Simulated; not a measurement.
ScIn3: distorted cells

All numbers below come from an electronic-structure code, DFT PBE, scalar-relativistic, plane waves, PAW.

Cutoff 420 eV; k points 10×10×10 on the computed 4-atom cell (Γ-centred); Gaussian smearing, width 0.10 eV; no spin polarisation.

Reference cell:

```
Sc In
1.0
     4.46000    0.00000    0.00000
     0.00000    4.46000    0.00000
     0.00000    0.00000    4.46000
Sc In
1 3
Direct
  0.00000 0.00000 0.00000
  0.00000 0.50000 0.50000
  0.50000 0.00000 0.50000
  0.50000 0.50000 0.00000
```

Each variant moves atoms of this cell by the vectors given, if any (Å), and then applies a symmetric strain (tensor components, Cartesian axes). The reference cell isn't relaxed at this level. Energies are per atom at zero smearing, counted from the lowest variant. Pressure is positive in compression.

1. strain (xx yy zz yz xz xy, %) 1.50 1.50 1.50 0.00 0.00 0.00
2. strain (xx yy zz yz xz xy, %) -0.11 -0.11 -0.11 0.00 0.00 0.00
3. strain (xx yy zz yz xz xy, %) 0.96 0.96 0.96 0.00 0.00 0.00
4. strain (xx yy zz yz xz xy, %) -1.31 -1.31 -1.31 0.00 0.00 0.00

```
variant  ΔE (meV/atom) P (GPa) largest force (eV/Å) gap on mesh (eV) space group
      1              ?        ?                     ?                 ?            ?
      2           12.6     3.53                  0.00                 0        Pm-3m
      3            1.9     1.35                  0.00                 0        Pm-3m
      4           36.7     6.39                  0.00                 0        Pm-3m
```

Problem. Give the withheld rows.

Solution.
| variant | ΔE (meV/atom) | P (GPa) | largest force (eV/Å) | gap on mesh (eV) | space group |
| --- | --- | --- | --- | --- | --- |
| 1 | 0.0 | 0.39 | 0.00 | 0 | Pm-3m |

Timing: 4 timed runs behind this (PBE single point; inputs of 4 atoms) took 14 to 20 s of wall time each, on one thread (processor not recorded). Launch command: `dft run input.yaml --threads 1 --pin off --max-ram 1331MiB --backend cpu --events-out ev --progress --plain --runs-dir out`. The program was a development build.
